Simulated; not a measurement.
ZrB: all-electron results

```
Zr B
1.0
     0.00000    2.32500    2.32500
     2.32500    0.00000    2.32500
     2.32500    2.32500    0.00000
Zr B
1 1
Direct
  0.00000 0.00000 0.00000
  0.50000 0.50000 0.50000
```

Atom numbers follow the list: Zr1, B2.

The cell comes from COD entry 9008776, which wasn't checked; take it as a given geometry.

Spin polarisation is left out, and whether a magnetic state lies lower isn't shown here.

All numbers are computed: DFT, PBEsol, all-electron LAPW, scalar-relativistic; DFT, PBEsol, PAW with the program's default frozen-core files, scalar-relativistic.

For LAPW: a Γ-centred 14×14×14 k mesh, Fermi–Dirac smearing of 0.05 eV, basis error target 0.25 meV/atom, no spin polarisation. PAW takes a cutoff of 420 eV at this cell (files made with PBE, cores remade for this functional). The runs share mesh, smearing and spin set-up. Values come from LAPW unless marked.

```
Bader charges (from the PAW run) : Zr1 +1.41, B2 -1.41 e
Volume per atom                  : 12.57 Å³
```

Problem. Predict this quantity. Density of states at the Fermi level (0.2 eV bin).

Solution. 1.04 states/eV per cell.

Problem. Give the computed value. Löwdin charges (with 0.02 e of the cell spilling out of the atomic basis, so their sizes and signs hang on that basis).

Solution. Zr1 0.57, B2 -0.54 e.

Problem. Pressure at this cell: what does the calculation give?

Solution. 29.4 GPa.

Problem. Band gap: what does the calculation give?

Solution. none: with an odd electron count and no spin polarisation the bands can't all be full, a metal in this set-up (spin order or a larger cell could open a gap).

Of two timed runs behind this (inputs of 2 atoms), the shorter took 14 s of wall time and the longer 19 s, on one thread of Intel Xeon Platinum 8488C (Sapphire Rapids). Launch command: `dft run input.yaml --threads 1 --pin off --max-ram 3072MiB --backend cpu --events-out ev --progress --plain --runs-dir out`. The hosts were shared, so the times are rough. The program was a development build.
